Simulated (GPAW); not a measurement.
# MnPd (Pm-3m) in GPAW: single point with LDA

Aim: the single point of MnPd with LDA.

Everything below comes from runs of GPAW 26.7.0. Logs are shortened: lines on timing, memory, paths and dates and some standing lists are left out, and cuts for length are marked. The log counts tension as positive stress, the text compression.

## Step 1: The structure

The structure is cubic, space group Pm-3m (No. 221). Conventional cell: a = 3.110 Å, b = 3.110 Å, c = 3.110 Å, α = 90.00°, β = 90.00°, γ = 90.00°. Pd (site symmetry m-3m) is surrounded by 8 Mn at 2.69 Å. Mn (site symmetry m-3m) has 8 Pd at 2.69 Å as nearest neighbours.

The cell comes from a database or a generator and needn't be the stable form of this composition.

## Step 2: Single point, LDA, collinear spin, ferromagnetic start

File run.py:

```python
from ase.dft.bandgap import bandgap
from ase.io import read, write
from ase.units import Bohr, GPa
from gpaw import GPAW, PW
from gpaw.elf import elf_from_dft_calculation

atoms = read('POSCAR')
atoms.set_initial_magnetic_moments([0.0, 4.0])

calc = GPAW(mode=PW(600),
            xc='LDA',
            kpts={'size': (9, 9, 9), 'gamma': True},
            occupations={'name': 'fermi-dirac', 'width': 0.05},
            nbands=29,
            convergence={'density': 1e-05, 'energy': 1e-05},
            maxiter=150,
            txt='gpaw.txt')
atoms.calc = calc
energy = atoms.get_potential_energy()
forces = atoms.get_forces()
stress = atoms.get_stress()
calc.write('gs.gpw')
write('result.traj', atoms)
print(f'Energy: {energy:.6f} eV')
print('Forces (eV/A):')
print(forces.round(4))
print('Stress (GPa):', (stress / GPa).round(3))
print('Moments:', calc.get_magnetic_moments().round(3))
print('Fermi level:', round(calc.get_fermi_level(), 4), 'eV')
print(f'Gap: {bandgap(calc)[0]:.4f} eV, direct: {bandgap(calc, direct=True)[0]:.4f} eV')

# fields on the real-space grid
write('density.cube', atoms, data=calc.get_pseudo_density() * Bohr**3)
write('potential.cube', atoms, data=calc.get_electrostatic_potential())
write('spin.cube', atoms, data=(calc.get_pseudo_density(spin=0) - calc.get_pseudo_density(spin=1)) * Bohr**3)
write('elf.cube', atoms, data=elf_from_dft_calculation(calc).data)
```

File POSCAR:

```
MnPd
1.0
    3.1101250800      0.0000000000      0.0000000000
    0.0000000000      3.1101250800      0.0000000000
    0.0000000000      0.0000000000      3.1101250800
Pd Mn
1 1
Direct
    0.5000000000      0.5000000000      0.5000000000
    0.0000000000      0.0000000000      0.0000000000
```

Potentials or basis: the program's PAW data sets (release 1.2.1) made for this functional, pw.

Command:

```console
OMP_NUM_THREADS=1 python run.py
```

gpaw.txt:

```text
__  _  _
 | _ |_)|_||  |
 |__||  | ||/\| - 26.7.0

Input parameters:
  mode=PW(ecut=600.0),
  convergence={'density': 1e-05, 'energy': 1e-05},
  kpts=MonkhorstPack(size=(9, 9, 9), gamma=True),
  maxiter=150,
  nbands=29,
  occupations=Occupations(name='fermi-dirac', width=0.05),
  xc=XC(name='LDA')

Diagonalizing LCAO Hamiltonian
Converting LCAO to pw mode
   .-------.
  /|       |
 * |       |
 | |  Pd   |
 | .-------.
 |/       /
 Mn------*

Atoms  # Å, Bohr magnetons
|   | symbol |        x |        y |        z |    initial magnetic moments |
|---|--------|----------|----------|----------|-----------------------------|
| 0 |     Pd | 1.555063 | 1.555063 | 1.555063 | ( 0.0000,  0.0000,  0.0000) |
| 1 |     Mn | 0.000000 | 0.000000 | 0.000000 | ( 0.0000,  0.0000,  4.0000) |

Unit cell  # Å
| periodic |        x |        y |        z |  lengths |    angles |
|----------|----------|----------|----------|----------|-----------|
|      yes | 3.110125 | 0.000000 | 0.000000 | 3.110125 | 90.000000 |
|      yes | 0.000000 | 3.110125 | 0.000000 | 3.110125 | 90.000000 |
|      yes | 0.000000 | 0.000000 | 3.110125 | 3.110125 | 90.000000 |

Number of symmetries: 48
Symmetry operations  # r_c * U_cc + t_c -> r_c
|    | kind |            matrix            |
|----|------|------------------------------|
|  0 |  E   |  1, 0, 0,  0, 1, 0,  0, 0, 1 |
|  1 |  σ   |  1, 0, 0,  0, 1, 0,  0, 0,-1 |
|  2 |  σ   |  1, 0, 0,  0, 0, 1,  0, 1, 0 |
|  3 |  C4  |  1, 0, 0,  0, 0, 1,  0,-1, 0 |
|  4 |  C4  |  1, 0, 0,  0, 0,-1,  0, 1, 0 |
|  5 |  σ   |  1, 0, 0,  0, 0,-1,  0,-1, 0 |
|  6 |  σ   |  1, 0, 0,  0,-1, 0,  0, 0, 1 |
|  7 |  C2  |  1, 0, 0,  0,-1, 0,  0, 0,-1 |
|  8 |  σ   |  0, 1, 0,  1, 0, 0,  0, 0, 1 |
|  9 |  C2  |  0, 1, 0,  1, 0, 0,  0, 0,-1 |
| 10 |  C3  |  0, 1, 0,  0, 0, 1,  1, 0, 0 |
| 11 |  S6  |  0, 1, 0,  0, 0, 1, -1, 0, 0 |
| 12 |  S6  |  0, 1, 0,  0, 0,-1,  1, 0, 0 |
| 13 |  C3  |  0, 1, 0,  0, 0,-1, -1, 0, 0 |
| 14 |  C4  |  0, 1, 0, -1, 0, 0,  0, 0, 1 |
| 15 |  S4  |  0, 1, 0, -1, 0, 0,  0, 0,-1 |
| 16 |  C3  |  0, 0, 1,  1, 0, 0,  0, 1, 0 |
| 17 |  S6  |  0, 0, 1,  1, 0, 0,  0,-1, 0 |
| 18 |  σ   |  0, 0, 1,  0, 1, 0,  1, 0, 0 |
| 19 |  C4  |  0, 0, 1,  0, 1, 0, -1, 0, 0 |
| 20 |  C2  |  0, 0, 1,  0,-1, 0,  1, 0, 0 |
| 21 |  S4  |  0, 0, 1,  0,-1, 0, -1, 0, 0 |
| 22 |  S6  |  0, 0, 1, -1, 0, 0,  0, 1, 0 |
| 23 |  C3  |  0, 0, 1, -1, 0, 0,  0,-1, 0 |
| 24 |  S6  |  0, 0,-1,  1, 0, 0,  0, 1, 0 |
| 25 |  C3  |  0, 0,-1,  1, 0, 0,  0,-1, 0 |
| 26 |  C4  |  0, 0,-1,  0, 1, 0,  1, 0, 0 |
| 27 |  σ   |  0, 0,-1,  0, 1, 0, -1, 0, 0 |
| 28 |  S4  |  0, 0,-1,  0,-1, 0,  1, 0, 0 |
| 29 |  C2  |  0, 0,-1,  0,-1, 0, -1, 0, 0 |
| 30 |  C3  |  0, 0,-1, -1, 0, 0,  0, 1, 0 |
| 31 |  S6  |  0, 0,-1, -1, 0, 0,  0,-1, 0 |
| 32 |  C4  |  0,-1, 0,  1, 0, 0,  0, 0, 1 |
| 33 |  S4  |  0,-1, 0,  1, 0, 0,  0, 0,-1 |
| 34 |  S6  |  0,-1, 0,  0, 0, 1,  1, 0, 0 |
| 35 |  C3  |  0,-1, 0,  0, 0, 1, -1, 0, 0 |
| 36 |  C3  |  0,-1, 0,  0, 0,-1,  1, 0, 0 |
| 37 |  S6  |  0,-1, 0,  0, 0,-1, -1, 0, 0 |
| 38 |  σ   |  0,-1, 0, -1, 0, 0,  0, 0, 1 |
| 39 |  C2  |  0,-1, 0, -1, 0, 0,  0, 0,-1 |
| 40 |  σ   | -1, 0, 0,  0, 1, 0,  0, 0, 1 |
| 41 |  C2  | -1, 0, 0,  0, 1, 0,  0, 0,-1 |
| 42 |  C2  | -1, 0, 0,  0, 0, 1,  0, 1, 0 |
| 43 |  S4  | -1, 0, 0,  0, 0, 1,  0,-1, 0 |
| 44 |  S4  | -1, 0, 0,  0, 0,-1,  0, 1, 0 |
| 45 |  C2  | -1, 0, 0,  0, 0,-1,  0,-1, 0 |
| 46 |  C2  | -1, 0, 0,  0,-1, 0,  0, 0, 1 |
| 47 |  i   | -1, 0, 0,  0,-1, 0,  0, 0,-1 |

BZ-sampling:
  Number of BZ points: 729
  Number of IBZ points: 35

  Monkhorst-Pack size: [9, 9, 9]
  Monkhorst-Pack shift: [0, 0, 0]

K-points  # in reciprocal-cell coordinates
|     |                                coordinates |     weight |
|-----|--------------------------------------------|------------|
|   0 | (  0.00000000,   0.00000000,   0.00000000) | 0.00137174 |
|   1 | (  0.11111111,   0.00000000,   0.00000000) | 0.00823045 |
|   2 | (  0.11111111,   0.11111111,   0.00000000) | 0.01646091 |
|   3 | (  0.11111111,   0.11111111,   0.11111111) | 0.01097394 |
|   4 | (  0.22222222,   0.00000000,   0.00000000) | 0.00823045 |
|   5 | (  0.22222222,   0.11111111,   0.00000000) | 0.03292181 |
|   6 | (  0.22222222,   0.11111111,   0.11111111) | 0.03292181 |
|   7 | (  0.22222222,   0.22222222,   0.00000000) | 0.01646091 |
|   8 | (  0.22222222,   0.22222222,   0.11111111) | 0.03292181 |
|   9 | (  0.22222222,   0.22222222,   0.22222222) | 0.01097394 |
| ... |                                            |            |
|  34 | (  0.44444444,   0.44444444,   0.44444444) | 0.01097394 |

Plane wave coefficients: 1021
Cutoff: 600.0 eV

Spin-components: 2 (collinear spins)
Bands:           29
Projectors:      12
Spin-degeneracy: 1
Datatype:        complex128

Parallelization:
  kpt:    1
  domain: 1
  band:   1

Density:
  Valence electrons: 31.0
  Components: 2
  Grid points: [18 18 18]
  Charge: 0.0  # |e|

Potential:
  Grid points: [18 18 18]

species:
  Pd:
    name:    Palladium
    Z:       46.0
    valence: 16
    core:    30
    charge:  0.0  # [|e|]
    compensation charges:
      type: gauss
      rc: 0.38  # [Å]
      lmax: 2
    cutoffs:
      filter: 2.38  # [Å]
      core: 2.28  # [Å]
    projectors
    | kind |    occ | energy [eV] | rcut [Å] |
    |------|--------|-------------|----------|
    |   5s |  0.000 |      -3.604 |    1.228 |
    |   4p |  6.000 |     -51.371 |    1.360 |
    |   5p |  0.000 |      -0.356 |    1.360 |
    |   4d | 10.000 |      -4.308 |    1.228 |
    |    s |        |      23.607 |    1.228 |
    |    d |        |      22.904 |    1.228 |

    Using partial waves for Pd as LCAO basis

  Mn:
    name:    Manganese
    Z:       25.0
    valence: 15
    core:    10
    charge:  0.0  # [|e|]
    compensation charges:
      type: gauss
      rc: 0.38  # [Å]
      lmax: 2
    cutoffs:
      filter: 2.14  # [Å]
      core: 0.86  # [Å]
    projectors
    | kind |    occ | energy [eV] | rcut [Å] |
    |------|--------|-------------|----------|
    |   3s |  2.000 |     -85.387 |    1.275 |
    |   4s |  2.000 |      -5.282 |    1.275 |
    |   3p |  6.000 |     -54.493 |    1.281 |
    |   4p |  0.000 |      -1.471 |    1.281 |
    |   3d |  5.000 |      -7.009 |    1.138 |
    |    d |        |      20.203 |    1.138 |

    Using partial waves for Mn as LCAO basis

Reference energy: -168553.550072  # eV

eigensolver:
  PPCG
  Converge bands: occupied
  niter=2

density mixing:
  MSR1-Mixer
  Pratt-step length: 0.05
  Maximum mixing coefficient: 0.75
  Old densities: 10
  SVD Regularization: 0.005
  Good broyden scale: 1.0
  Trust region scale: 1.0
  Backstep threshold: 4.0
  History deletion threshold: 6.0
  Fourier metric: weight=20.0, sigma=0.015

occupation numbers:
  Fermi-Dirac:
    width: 0.0500  # eV

poisson solver:
  ecut: 4800.0  # eV

xc functional:
  name: None

convergence criteria:
- Maximum integral of absolute [dens]ity change: 1e-05 electrons / valence electron
- Maximum [total energy] change in last 3 cyles: 1e-05 eV / valence electron
- Maximum integral of absolute [eigenst]ate change: 4e-08 eV^2 / valence electron
maximum number of iterations: 150

SCF iterations
|iter     | |      energy | eigst |  dens |  magmom |
|---------|-|-------------|-------|-------|---------|
|iter:   1| |  -22.598738 | +0.16 |       |  +4.0037|
|iter:   2| |  -16.779982 | -1.61 | -0.52 |  +3.9032|
|iter:   3| |  -16.160770 | -2.30 | -1.03 |  +3.9434|
|iter:   4| |  -15.809038 | -1.96 | -1.21 |  +4.0340|
|iter:   5| |  -15.765416 | -3.27 | -1.54 |  +4.0707|
|iter:   6| |  -15.742617 | -3.59 | -1.66 |  +4.1496|
|iter:   7| |  -15.746773 | -3.75 | -1.84 |  +4.2770|
|iter:   8| |  -15.743378 | -4.49 | -2.17 |  +4.3121|
|iter:   9| |  -15.743411 | -6.26 | -2.91 |  +4.3026|
|iter:  10| |  -15.743420c| -6.24 | -2.99 |  +4.2992|
|iter:  11| |  -15.743405c| -7.31 | -3.36 |  +4.3012|
|iter:  12| |  -15.743389c| -7.30 | -3.56 |  +4.3058|
|iter:  13| |  -15.743388c| -7.88c| -4.55 |  +4.3061|
|iter:  14| |  -15.743388c| -8.21c| -4.98 |  +4.3062|
|iter:  15| |  -15.743388c| -9.22c| -5.63c|  +4.3062|

Converged in 15 steps
Energy contributions relative to reference atoms: (reference = -168553.550072)

Energy contributions:
  Kinetic:          -1.714847
  Coulomb:          -2.057154
  Zero:             -0.041619
  External:          0.000000
  Xc:              -11.922517
  Entropy:          -0.014501
  Spinorbit:         0.000000
  ----------------------------
  Free energy:     -15.750639
  Extrapolated:    -15.743388

dipole moment: (-7.003458, -7.003458, -7.003458)  # |e|*Ang

Total magnetic moment: (0.000000, 0.000000, 4.306180)

Local magnetic moments
|        x |        y |        z |
|----------|----------|----------|
| 0.000000 | 0.000000 | 0.348529 |  # Pd   0
| 0.000000 | 0.000000 | 3.709918 |  # Mn   1

Fermi level: 8.428
Eigenvalues  # (at kpt = [0.000, 0.000, 0.000])
| band index |      eig [eV] | occ [0-1] |      eig [eV] | occ [0-1] |
|------------|---------------|-----------|---------------|-----------|
|          0 |       -71.889 |     1.000 |       -67.894 |     1.000 |
|        ... |               |           |               |           |
|          8 |         3.094 |     1.000 |         3.842 |     1.000 |
|          9 |         3.094 |     1.000 |         3.842 |     1.000 |
|         10 |         5.228 |     1.000 |         6.044 |     1.000 |
|         11 |         5.228 |     1.000 |         6.044 |     1.000 |
|         12 |         5.228 |     1.000 |         6.044 |     1.000 |
|         13 |         6.781 |     1.000 |         9.439 |     0.000 |
|         14 |         6.781 |     1.000 |         9.439 |     0.000 |
|         15 |         7.760 |     1.000 |        10.601 |     0.000 |
|         16 |         7.760 |     1.000 |        10.601 |     0.000 |
|         17 |         7.760 |     1.000 |        10.601 |     0.000 |
|         18 |        15.988 |     0.000 |        16.653 |     0.000 |
|         19 |        15.988 |     0.000 |        16.653 |     0.000 |
|         20 |        15.988 |     0.000 |        16.653 |     0.000 |
|         21 |        22.718 |     0.000 |        23.983 |     0.000 |
|         22 |        22.718 |     0.000 |        23.983 |     0.000 |
|        ... |               |           |               |           |
|         28 |        34.215 |     0.000 |        34.676 |     0.000 |

No gap
No difference between direct/indirect transitions

Forces  # eV/Ang
|        x |        y |        z |
|----------|----------|----------|
|  0.00000 |  0.00000 |  0.00000 |  # Pd   0
| -0.00000 | -0.00000 | -0.00000 |  # Mn   1

Stress tensor  # eV/Ang^3
|        x |        y |        z |
|----------|----------|----------|
| 0.071777 | 0.000000 | 0.000000 |
| 0.000000 | 0.071777 | 0.000000 |
| 0.000000 | 0.000000 | 0.071777 |

# Writing to gs.gpw (mode='')
```

It took 46 s on 1 thread of Arm Neoverse V2, shared host; peak memory 0.18 GiB.

Results:

```yaml
Free_energy: -15.7506 eV
Pressure: -11.5 GPa
Band_gap_on_the_k_mesh: none (metal or under the smearing width)
Net_moment: 4.31 μB per cell
Site_moments: Pd +0.35; Mn +3.71 μB
```

Levels at points of the mesh, in eV from the Fermi level:
Spin up:
```
           k point  band 16  band 17  band 18  band 19  band 20  band 21
(0.00, 0.00, 0.00)    -0.67    -0.67    -0.67     7.56     7.56     7.56
```
Spin down:
```
           k point  band 10  band 11  band 12  band 13  band 14  band 15  band 16  band 17
(0.00, 0.00, 0.00)    -4.59    -2.38    -2.38    -2.38     1.01     1.01     2.17     2.17
```
